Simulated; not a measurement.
Y₃Sn: do energies and stresses tell the same story?

These are results of an electronic-structure code, DFT PBE, scalar-relativistic, plane waves, PAW, not measurements.

Plane waves to 420 eV, a k mesh through Γ of 6×6×6 on the computed 8-atom cell and Gaussian smearing (0.10 eV); no spin polarisation.

Relaxed cell: P6_3/mmc, a = 6.852 Å, b = 6.852 Å, c = 5.578 Å, α = 90.00°, β = 90.00°, γ = 120.00°, 8 atoms in the primitive cell. Whether it is the stable form of this composition wasn't checked.

Energies at zero smearing and pressures from the stress tensor, at volumes with shape and atoms relaxed:
```tsv
V (Å³/atom)	E − E(first) (meV/atom)	P (GPa)
24.948	0.00	8.57
25.798	-38.33	5.93
26.649	-63.60	3.65
27.499	-77.60	1.68
28.350	-81.83	0.00
29.200	-77.67	-1.44
30.051	-66.38	-2.68
31.185	-42.04	-4.04
```

Task: Check P = −dE/dV between neighbouring volumes, and get the bulk modulus from the pressures alone.

Result: With 1 eV/Å³ = 160.2 GPa:
```csv
middle V (Å³/atom),−ΔE/ΔV (GPa),mean P (GPa)
25.373,7.221,7.246
26.224,4.761,4.788
27.074,2.637,2.667
27.925,0.798,0.842
28.775,-0.785,-0.722
29.626,-2.127,-2.062
30.618,-3.439,-3.358
```

The two differ by 0.08 GPa at most. The mean of two end pressures misses the average over a step by about ΔV² P″/12, up to 0.03 GPa here; with that taken off 0.06 GPa remains. The stress is the derivative of the free energy, not of the energy at zero smearing, and with free energies 0.01 GPa remains. Around V = 28.350 Å³/atom, the two neighbours give B = −V ΔP/ΔV = 28.350 × 3.13 / 1.701 = 52.1 GPa, against B0 = 52.3 GPa from the Birch–Murnaghan fit of the energies.

Cost: 9 runs of about 13 core-minutes in all, on Arm Neoverse V1 (shared hosts).